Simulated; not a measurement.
**YSb: convergence with k mesh**

YSb:

```
Sb Y
1.0
     0.00000    3.09500    3.09500
     3.09500    0.00000    3.09500
     3.09500    3.09500    0.00000
Sb Y
1 1
Cartesian
  0.0000 0.0000 0.0000
  3.0950 3.0950 3.0950
```

| Item | Value |
| --- | --- |
| Program | unnamed code |
| Task | convergence study |
| Functional | PBE0 |
| Potentials or basis | built-in PAW |
| Cutoff | 420 eV (not typed: the program's choice for these potentials) |
| k mesh | 2 × 2 × 2 |
| Occupations | fermi-dirac, width 0.05 eV |
| Spin | no spin polarisation |

These are the settings of the first run; the series varies k mesh, with any setting tied to it.

Hardware: 2 threads of AMD EPYC 7R43 64-Core Processor (Zen 3), on a shared host.

**Question.** The values tried are 2 × 2 × 2, 3 × 3 × 3, 4 × 4 × 4, 6 × 6 × 6, 7 × 7 × 7, 8 × 8 × 8, 10 × 10 × 10, 12 × 12 × 12, loosest first. From which on does the pressure stay within 0.1 GPa of the tightest run that finished?

**Answer.** From 6 × 6 × 6 on.

```tsv
k mesh	energy less the tightest run, at zero smearing (meV/atom)	pressure (GPa)	SCF cycles	CPU time (s)	peak memory (GiB)
2 × 2 × 2	516.63	-1.35	17	7.7	0.48
3 × 3 × 3	131.40	-0.17	24	15	0.6
4 × 4 × 4	16.51	-0.13	15	27	0.85
6 × 6 × 6	-0.23	0.05	22	95	2
7 × 7 × 7	0.03	0.09	23	140	2.6
8 × 8 × 8	-0.67	0.12	25	200	4.2
10 × 10 × 10	0.00	0.14	33	530	4
12 × 12 × 12	timed out after 690 s	-	-	-	-
```

Against the tightest run, the energy stays within 1 meV/atom from 6 × 6 × 6 on. Meshes of other sizes hit other points, so gaps and Fermi surfaces needn't settle smoothly. The tightest run that finished is the yardstick and may itself not be fully converged.

Caveat, for the tightest run too: the PAW data sets come from PBE, with cores solved anew for the run's functional, which leaves a small shift of forces and pressure; the thresholds are loose for stress. The run has no spin-orbit coupling, so splittings on Sb are missing.
